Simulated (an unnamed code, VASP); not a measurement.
# Two plane-wave programs on AlH3

The input INCAR:

```
SYSTEM = AlH3
PREC = Accurate
ENCUT = 520
EDIFF = 1E-8
ISMEAR = -1
SIGMA = 0.02
LREAL = Auto
LASPH = .TRUE.
NELM = 60
ALGO = Fast
ISIF = 2
LWAVE = .FALSE.
LCHARG = .FALSE.
GGA = PE
LEFG = .TRUE.
NBANDS = 36
```

KPOINTS

```
regular mesh
0
G
  5 4 4
  0 0 0
```

The input POSCAR:

```
AlH3
1.0
    5.3806200000      0.0000000000      0.0000000000
    0.0000000000      7.3555300000      0.0000000000
    0.0000000000      0.0000000000      5.7750900000
Al H
6 18
Direct
    0.0000000000      0.0000000000      0.5000000000
    0.5000000000      0.5000000000      0.0000000000
    0.7874200000      0.0848600000      0.0000000000
    0.2125800000      0.9151400000      0.0000000000
    0.2874200000      0.4151400000      0.5000000000
    0.7125800000      0.5848600000      0.5000000000
    0.0000000000      0.5000000000      0.5000000000
    0.5000000000      0.0000000000      0.0000000000
    0.7622000000      0.0777000000      0.3088000000
    0.2378000000      0.9223000000      0.3088000000
    0.2622000000      0.4223000000      0.1912000000
    0.7378000000      0.5777000000      0.1912000000
    0.2378000000      0.9223000000      0.6912000000
    0.7622000000      0.0777000000      0.6912000000
    0.7378000000      0.5777000000      0.8088000000
    0.2622000000      0.4223000000      0.8088000000
    0.0936000000      0.1302000000      0.0000000000
    0.9064000000      0.8698000000      0.0000000000
    0.5936000000      0.3698000000      0.5000000000
    0.4064000000      0.6302000000      0.5000000000
    0.6250000000      0.2775000000      0.0000000000
    0.3750000000      0.7225000000      0.0000000000
    0.1250000000      0.2225000000      0.5000000000
    0.8750000000      0.7775000000      0.5000000000
```

Input for the unnamed code:

```yaml
crystal:
  lattice:
    - [5.38062, 0.0, 0.0]
    - [0.0, 7.35553, 0.0]
    - [0.0, 0.0, 5.77509]
  atoms:
    - { symbol: Al, position: [0.0, 0.0, 0.5] }
    - { symbol: Al, position: [0.5, 0.5, 0.0] }
    - { symbol: Al, position: [0.78742, 0.08486, 0.0] }
    - { symbol: Al, position: [0.21258, 0.91514, 0.0] }
    - { symbol: Al, position: [0.28742, 0.41514, 0.5] }
    - { symbol: Al, position: [0.71258, 0.58486, 0.5] }
    - { symbol: H, position: [0.0, 0.5, 0.5] }
    - { symbol: H, position: [0.5, 0.0, 0.0] }
    - { symbol: H, position: [0.7622, 0.0777, 0.3088] }
    - { symbol: H, position: [0.2378, 0.9223, 0.3088] }
    - { symbol: H, position: [0.2622, 0.4223, 0.1912] }
    - { symbol: H, position: [0.7378, 0.5777, 0.1912] }
    - { symbol: H, position: [0.2378, 0.9223, 0.6912] }
    - { symbol: H, position: [0.7622, 0.0777, 0.6912] }
    - { symbol: H, position: [0.7378, 0.5777, 0.8088] }
    - { symbol: H, position: [0.2622, 0.4223, 0.8088] }
    - { symbol: H, position: [0.0936, 0.1302, 0.0] }
    - { symbol: H, position: [0.9064, 0.8698, 0.0] }
    - { symbol: H, position: [0.5936, 0.3698, 0.5] }
    - { symbol: H, position: [0.4064, 0.6302, 0.5] }
    - { symbol: H, position: [0.625, 0.2775, 0.0] }
    - { symbol: H, position: [0.375, 0.7225, 0.0] }
    - { symbol: H, position: [0.125, 0.2225, 0.5] }
    - { symbol: H, position: [0.875, 0.7775, 0.5] }
kpoints:
  mp_grid: { grid: [5, 4, 4] }
scf:
  occupations: { method: fermi_dirac, width: 0.02 }
hamiltonian:
  xc: pbe
  pseudopotentials: { kind: paw }
output:
  forces: true
  stress: true
  populations: true
  efg:
    quadrupole_moments_barn: { Al: 0.1466, H: 0.00285783 }
    contact_densities: true
```

Alike in both runs: task electric field gradients; functional PBE; k mesh 5 × 4 × 4; occupations fermi-dirac, width 0.02 eV; no spin polarisation.

|  | VASP | unnamed code |
| --- | --- | --- |
| version | VASP 6.6.1 | unnamed code |
| potentials or method | VASP PAW PBE potentials, release 64 (Al, H) | plane-wave PAW, scalar-relativistic |
| plane-wave cutoff (eV) | 520 | 420 |
| valence electrons in the cell | 36 | 36 |

|  | VASP | unnamed code | unnamed code less VASP |
| --- | --- | --- | --- |
| gap on the k mesh at the Fermi level (eV) | 3.18 | 3.19 | +0.011 |
| pressure (GPa) | 0.0 | 0.2 | +0.19 |
| largest component of the traceless stress (GPa) | 3.98 | 3.97 | -0.016 |
| rms of the force components (eV/Å) | 0.361 | 0.362 | +0.0006 |
| Vzz of the field gradient on the site that differs most (V/Å²) | -17.7 | -16.7 | +1.03 |

Atom by atom the forces differ by 0.002 eV/Å (rms over components).

Caveats: an odd mesh through Γ misses points on the zone boundary, where band edges often lie. PBE gaps usually lie below the measured ones, often by a third to a half.

Run times:

- unnamed code: 22 s of wall time on 1 thread (processor not recorded), started by `dft run input.yaml --threads 1 --pin off --max-ram 2560MiB --backend cpu --events-out ev --progress --plain --runs-dir out`.

Each run was timed once on a shared host, so it is rough. A run may also have computed things that aren't shown. The unnamed code was a development build. These times show the scale of the cost.
